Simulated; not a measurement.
A crystal relaxed with r2SCAN+rVV10 has space group I4 (No. 79) and a = 8.847 Å, c = 13.174 Å.

```json
{"atom": "Tl", "site": "8c", "x": "0.8599", "y": "0.6512", "z": "0.1517"}
{"atom": "Tl", "site": "8c", "x": "0.1462", "y": "0.6479", "z": "0.3332"}
{"atom": "Tl", "site": "2a", "x": "0.5000", "y": "0.5000", "z": "0.4950"}
{"atom": "Xx", "site": "2a", "x": "0.5000", "y": "0.5000", "z": "0.0021"}
{"atom": "Te", "site": "2a", "x": "0.5000", "y": "0.5000", "z": "0.2252"}
{"atom": "Te", "site": "8c", "x": "0.1503", "y": "0.3223", "z": "0.4926"}
{"atom": "Te", "site": "2a", "x": "0.0000", "y": "0.0000", "z": "0.2478"}
```

With r2SCAN the valence top lies at Γ–M (0.10 of the way from Γ) and the conduction bottom at k = (-0.023, 0.023, 0.263), 0.69 eV higher; the smallest vertical gap, at Γ, is 0.89 eV. The HSE06 gap is indirect, 0.74 eV (k = (0.073, 0.070, -0.070) to k = (-0.023, 0.023, 0.263)), below the direct gap of 0.97 eV at Γ. PBE0 gives an indirect gap of 1.19 eV, from k = (0.073, 0.070, -0.070) to k = (-0.023, 0.023, 0.263); the least direct gap is 1.43 eV at k = (-0.023, 0.023, 0.263). Meshes: r2SCAN 4×4×4, HSE06 2×2×2, PBE0 2×2×2.

Problem. Which element is Xx?
A. Bi
B. Ta
C. Sb
D. As

Solution. C. Xx is Sb: Tl₉SbTe₆ (I4) from a database of computed structures. Tl is surrounded by 5 Te at 3.18–3.59 Å; Tl is surrounded by 5 Te at 3.17–3.68 Å; Tl is surrounded by 6 Te at 3.33–3.55 Å; Sb is surrounded by 6 Te at 2.94–3.35 Å; Te is surrounded by 1 Sb at 2.94 Å and 9 Tl at 3.55–3.68 Å; Te is surrounded by 1 Sb at 3.15 Å and 7 Tl at 3.17–3.57 Å; Te is surrounded by 9 Tl at 3.33–3.56 Å and 1 Sb at 3.35 Å.

The values are computed, spin-unpolarised, and not measurements.

Spin-orbit coupling is left out; in compounds of Pb, Bi, Tl or Hg it can lower a gap by up to about 1 eV, split its edges or invert the bands.

Where an edge lies off the special points, it is a point of the mesh or the k point where a search put PBE's edge or least direct gap, reused for the other functionals, whose own edges may lie a little apart.

Coordinates of k points refer to the reciprocal vectors of the primitive cell of the runs.

The meshes of the hybrids are coarse, so their gaps aren't converged to the digits shown.

Cost: 6 timed runs behind this (inputs of 16 atoms) took 22 s to 4.3 min of wall time each (median 1.9 min), on one NVIDIA H100 GPU, with 2 threads of AMD EPYC 7R13 (Zen 3). Among them: PBE band structure, 22 s; r2SCAN single point, 41 s; PBE0 single point, 2.5 min; HSE06 single point, 4.1 min; r2SCAN+rVV10 relaxation, 4.3 min. This isn't a like-for-like benchmark. The hosts were shared, so the times are rough. The program was a development build.
